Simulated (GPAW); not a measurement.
Cu3Pd:

```
CELL_PARAMETERS angstrom
3.69700 0.00000 0.00000
0.00000 3.69700 0.00000
0.00000 0.00000 3.65900
ATOMIC_POSITIONS crystal
Pd 0.00000 0.00000 0.00000
Cu 0.50000 0.50000 0.00000
Cu 0.50000 0.00000 0.50000
Cu 0.00000 0.50000 0.50000
```

Base run:

- Program: GPAW 26.7.0
- Functional: PBEsol
- Potentials or basis: PAW data sets generated in the run's folder for this functional
- Cutoff: 600 eV
- Basis: pw
- k mesh: 6 × 6 × 6
- Occupations: fermi-dirac, width 0.05 eV
- Spin: no spin polarisation

Its results: pressure -2.8 GPa.

Task: The run is repeated on the same cell with these changes: functional from PBEsol to LDA; potentials or basis from PAW data sets generated in the run's folder for this functional to the program's PAW data sets (release 1.2.1) made for this functional. What comes out?

Result: Pressure -9.4 GPa.

Caveats: with these Cu and Au data sets, volumes or pressures lay over 1.5 % or 2 GPa off other programs in two to four cells of ten.

Wall times with 4 atoms in the input: LDA band structure, 2.8 min; PBEsol band structure, 3 min. They ran on one thread of Arm Neoverse V2. This isn't a like-for-like benchmark. The hosts were shared with other jobs.
